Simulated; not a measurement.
## HgTe with oxygen replacing Te: do the settings matter for the field gradients?

This input was run with an electronic-structure code:

```yaml
crystal:
  lattice:
    - [9.3258517332, 0.0, 0.0]
    - [-4.6629258666, 8.0764245128, 0.0]
    - [0.0, 0.0, 10.4080035]
  atoms:
    - { symbol: Hg, position: [0.344159585, 0.344159585, 0.0] }
    - { symbol: Hg, position: [0.344159585, 0.844159585, 0.0] }
    - { symbol: Hg, position: [0.844159585, 0.344159585, 0.0] }
    - { symbol: Hg, position: [0.844159585, 0.844159585, 0.0] }
    - { symbol: Hg, position: [0.155840415, 0.0, 0.6666666667] }
    - { symbol: Hg, position: [0.155840415, 0.5, 0.6666666667] }
    - { symbol: Hg, position: [0.655840415, 0.0, 0.6666666667] }
    - { symbol: Hg, position: [0.655840415, 0.5, 0.6666666667] }
    - { symbol: Hg, position: [0.0, 0.155840415, 0.3333333333] }
    - { symbol: Hg, position: [0.0, 0.655840415, 0.3333333333] }
    - { symbol: Hg, position: [0.5, 0.155840415, 0.3333333333] }
    - { symbol: Hg, position: [0.5, 0.655840415, 0.3333333333] }
    - { symbol: O, position: [0.2568586, 0.2568586, 0.5] }
    - { symbol: Te, position: [0.2568586, 0.7568586, 0.5] }
    - { symbol: Te, position: [0.7568586, 0.2568586, 0.5] }
    - { symbol: Te, position: [0.7568586, 0.7568586, 0.5] }
    - { symbol: Te, position: [0.2431414, 0.0, 0.1666666667] }
    - { symbol: Te, position: [0.2431414, 0.5, 0.1666666667] }
    - { symbol: Te, position: [0.7431414, 0.0, 0.1666666667] }
    - { symbol: Te, position: [0.7431414, 0.5, 0.1666666667] }
    - { symbol: Te, position: [0.0, 0.2431414, 0.8333333333] }
    - { symbol: Te, position: [0.0, 0.7431414, 0.8333333333] }
    - { symbol: Te, position: [0.5, 0.2431414, 0.8333333333] }
    - { symbol: Te, position: [0.5, 0.7431414, 0.8333333333] }
kpoints:
  mp_grid: { grid: [2, 2, 1] }
scf:
  occupations: { method: fermi_dirac, width: 0.01 }
hamiltonian:
  xc: pbe
  pseudopotentials: { kind: paw }
output:
  forces: true
  stress: true
  populations: true
  efg:
    quadrupole_moments_barn: { Hg: 0.387, O: -0.02558 }
    contact_densities: true
basis:
  ecutrho_ratio: 12
```

It converged. Of its output the block on the nuclei alone is shown, without the SCF iterations, energies, forces and stress (one atom of each set):

```
--- PAW observables at the nuclei: V_zz in 10²¹ V/m², potentials from the cell's mean, atoms counted from 1 ---
  atom   1  Hg V_zz =   -42.880699   η = 0.0830   by run symmetry: allowed   C_q = -401.2612 MHz
            electrostatic potential = -16788.472811 V   contact ρ = 14129428.509173 e/Å³
  atom   2  Hg V_zz =   -42.285406   η = 0.1115   by run symmetry: allowed   C_q = -395.6907 MHz
            electrostatic potential = -16788.436794 V   contact ρ = 14129423.321119 e/Å³
  atom   4  Hg V_zz =   -42.510900   η = 0.1163   by run symmetry: allowed   C_q = -397.8008 MHz
            electrostatic potential = -16788.444029 V   contact ρ = 14129424.086497 e/Å³
  atom   5  Hg V_zz =   -24.271806   η = 0.2310   by run symmetry: allowed   C_q = -227.1263 MHz
            electrostatic potential = -16788.836084 V   contact ρ = 14129365.851510 e/Å³
  atom   6  Hg V_zz =   -45.608976   η = 0.2623   by run symmetry: allowed   C_q = -426.7914 MHz
            electrostatic potential = -16788.523541 V   contact ρ = 14129436.437573 e/Å³
  atom   7  Hg V_zz =   -42.759757   η = 0.1198   by run symmetry: allowed   C_q = -400.1295 MHz
            electrostatic potential = -16788.465803 V   contact ρ = 14129425.464651 e/Å³
  atom   8  Hg V_zz =   -43.129826   η = 0.1250   by run symmetry: allowed   C_q = -403.5925 MHz
            electrostatic potential = -16788.556713 V   contact ρ = 14129420.730118 e/Å³
  atom  13  O  V_zz =   -12.429978   η = 0.0731   by run symmetry: allowed   C_q = +7.6882 MHz
            electrostatic potential = -625.597792 V   contact ρ = 2163.789601 e/Å³
  atom  14  Te V_zz =   -38.952879   η = 0.5616   by run symmetry: allowed
            electrostatic potential = -8647.681287 V   contact ρ = 1468746.658993 e/Å³
  atom  16  Te V_zz =   -39.250598   η = 0.4937   by run symmetry: allowed
            electrostatic potential = -8647.729850 V   contact ρ = 1468745.344317 e/Å³
  atom  17  Te V_zz =   -40.767217   η = 0.5218   by run symmetry: allowed
            electrostatic potential = -8647.695249 V   contact ρ = 1468745.579179 e/Å³
  atom  18  Te V_zz =   -36.758472   η = 0.5695   by run symmetry: allowed
            electrostatic potential = -8647.701947 V   contact ρ = 1468746.222515 e/Å³
  atom  19  Te V_zz =   -43.713716   η = 0.5005   by run symmetry: allowed
            electrostatic potential = -8647.645051 V   contact ρ = 1468748.661190 e/Å³
  atom  20  Te V_zz =   -40.704068   η = 0.5199   by run symmetry: allowed
            electrostatic potential = -8647.691405 V   contact ρ = 1468746.431744 e/Å³
```

(1) Can these gradients be trusted, and how do they compare with a run on standard settings?

Answers

(1) Not as converged values. Against the standard input the change is `basis.ecutrho_ratio`: not typed → 12; `kpoints.mp_grid.grid`: [3, 3, 2] → [2, 2, 1]. A site carries the number of its first atom; V_zz in 10²¹ V/m².

```json
{"site": "Hg1", "atom": "1", "V_zz standard": "-42.6", "η standard": "0.08", "V_zz here": "-42.9", "η here": "0.08"}
{"site": "Hg2", "atom": "2", "V_zz standard": "-41.7", "η standard": "0.09", "V_zz here": "-42.3", "η here": "0.11"}
{"site": "Hg4", "atom": "4", "V_zz standard": "-42.0", "η standard": "0.08", "V_zz here": "-42.5", "η here": "0.12"}
{"site": "Hg5", "atom": "5", "V_zz standard": "-24.0", "η standard": "0.20", "V_zz here": "-24.3", "η here": "0.23"}
{"site": "Hg6", "atom": "6", "V_zz standard": "-45.1", "η standard": "0.25", "V_zz here": "-45.6", "η here": "0.26"}
{"site": "O", "atom": "13", "V_zz standard": "-11.90", "η standard": "0.15", "V_zz here": "-12.43", "η here": "0.07"}
{"site": "Te14", "atom": "14", "V_zz standard": "-37.3", "η standard": "0.57", "V_zz here": "-39.0", "η here": "0.56"}
{"site": "Te16", "atom": "16", "V_zz standard": "-37.5", "η standard": "0.51", "V_zz here": "-39.3", "η here": "0.49"}
{"site": "Te17", "atom": "17", "V_zz standard": "-38.7", "η standard": "0.57", "V_zz here": "-40.8", "η here": "0.52"}
{"site": "Te18", "atom": "18", "V_zz standard": "-34.6", "η standard": "0.61", "V_zz here": "-36.8", "η here": "0.57"}
{"site": "Te19", "atom": "19", "V_zz standard": "-41.5", "η standard": "0.56", "V_zz here": "-43.7", "η here": "0.50"}
{"site": "Te20", "atom": "20", "V_zz standard": "-38.1", "η standard": "0.57", "V_zz here": "-40.7", "η here": "0.52"}
```

The largest change of V_zz is on Te20, from -38.1 to -40.7. In per cent, |V_zz| changes by +1 on Hg, +4 on O, +4 to +7 on Te (all sites that start above 0.5). The table leaves out 2 of the 14 sites, with |V_zz| up to 43.13; their tensors move by 1.04 at most along any direction. The statements above cover all sites. SCF iterations: 9 and 9. In the changed run the k-mesh is coarser than the standard one, so its values aren't converged ones.

On the reference run: The defect repeats with the cell of 24 atoms, so it feels its images: sites between two images don't show the values beside a lone defect, and zeros or small values of η there can come from the images' arrangement. Hg and Te carry a gradient in the pure host already, so the values there aren't the defect's effect alone. Spin–orbit coupling is left out, which by the program's warning shifts gradients at and beside heavy atoms such as Hg by some per cent, and by up to a factor of two. The neighbours have not yet relaxed around the defect (largest force 1.9 eV/Å), so a real crystal will differ.

Timing: of two timed runs behind this (inputs of 24 atoms), the shorter needed 24 s of wall time and the longer 91 s, on 4 threads of Arm Neoverse V1. Launch command: `dft run input.yaml --threads 4 --pin off --max-ram 8192MiB --backend cpu --events-out ev --progress --plain --runs-dir out`. The machines were shared, so the times are rough. The program was a development build.
